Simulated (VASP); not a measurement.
Wanted: the native input for a VASP 6.6.1 run.

```yaml
Task: single point
Functional: PBE
Potentials_or_basis: VASP PAW PBE potentials, release 64 (Cr_pv)
Cutoff: 520 eV
k_mesh: 16 × 16 × 1
Occupations: methfessel-paxton, width 0.1 eV
Spin: no spin polarisation
Dipole_correction: yes
Further_INCAR_settings: ALGO = Normal; EDIFF = 1e-06
```

The structure of Cr lies in POSCAR:

```
Cr
1.0
    2.4648693800      0.0000000000      0.0000000000
   -0.8216231300      2.3239011400      0.0000000000
    0.0000000000      0.0000000000     27.0753445300
Cr
7
Direct
    0.5000000000      0.5000000000      0.2770047900
    0.0000000000      0.0000000000      0.3513365200
    0.5000000000      0.5000000000      0.4256682600
    0.0000000000      0.0000000000      0.5000000000
    0.5000000000      0.5000000000      0.5743317400
    0.0000000000      0.0000000000      0.6486634800
    0.5000000000      0.5000000000      0.7229952100
```

The slab is cut from a database's or a generator's crystal, which needn't be the stable form of the element.

One way to write it, as run:

INCAR

```
PREC = Accurate
ENCUT = 520
EDIFF = 1E-6
ISMEAR = 1
SIGMA = 0.1
LREAL = False
LASPH = True
NELM = 80
ALGO = Normal
ISIF = 2
LWAVE = False
LCHARG = False
LDIPOL = True
IDIPOL = 3
DIPOL = 0.5 0.5 0.500
GGA = PE
LVHAR = True
LVACPOTAV = True
ICORELEVEL = 1
KPAR = 4
```

KPOINTS

```
regular mesh
0
Gamma
  16 16 1
```

Potentials or basis: VASP PAW PBE potentials, release 64 (Cr_pv).

The run is started by

```bash
$ cat potpaw_PBE.64/Cr_pv/POTCAR > POTCAR
$ mpirun -np 4 vasp_std > vasp.out
```

Results of the run:

The largest force is 0.460 eV/Å and the band gap on the k mesh is none (metal or under the smearing width). The work function of the upper face is 4.89 eV. The work function of the lower face is 4.89 eV.

Caveat: the run has no spin polarisation.

It took 2.6 min on 4 MPI ranks on Intel(R) Xeon(R) 6975P-C (Granite Rapids), on a shared host, peak memory 0.5 GiB a rank.
